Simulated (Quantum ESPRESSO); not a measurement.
Crystal: Sb2Ru.

```
Sb Ru
1.0
     5.95140    0.00000    0.00000
     0.00000    6.67430    0.00000
     0.00000    0.00000    3.17900
Sb Ru
4 2
Direct
  0.31880 0.85900 0.50000
  0.68120 0.14100 0.50000
  0.81880 0.64100 0.00000
  0.18120 0.35900 0.00000
  0.50000 0.50000 0.50000
  0.00000 0.00000 0.00000
```

Base run:

* Program: Quantum ESPRESSO 7.5
* Functional: PBEsol
* Potentials or basis: GBRV 1.5 PBEsol
* Cutoff: 612 eV
* Density cutoff: 4898 eV
* k mesh: 5 × 4 × 8
* Occupations: fermi-dirac, width 0.05 eV
* Spin: no spin polarisation

Its results: band gap on the k mesh 0.14 eV, indirect (least direct gap 0.49 eV); pressure -0.3 GPa; largest force 0.168 eV/Å.

**Question.** The run is repeated on the same cell with these changes: functional from PBEsol to LDA; potentials or basis from GBRV 1.5 PBEsol to GBRV 1.5 LDA. What comes out?

**Answer.** Band gap on the k mesh 0.15 eV, indirect (least direct gap 0.49 eV); pressure -2.8 GPa; largest force 0.182 eV/Å.

Caveats: spin-orbit coupling is left out, which moves the levels of the heavy elements; the mesh misses the band edges, which the band path finds closer together.

Not every run made on this cell is shown here.

Wall times with 6 atoms in the input: LDA band structure, 2.5 min; PBEsol band structure, 2.6 min. They ran on 2 MPI ranks of Intel Xeon 6975P-C (Granite Rapids). The times give a sense of scale, and aren't a controlled comparison. The hosts were shared, so the times are rough.
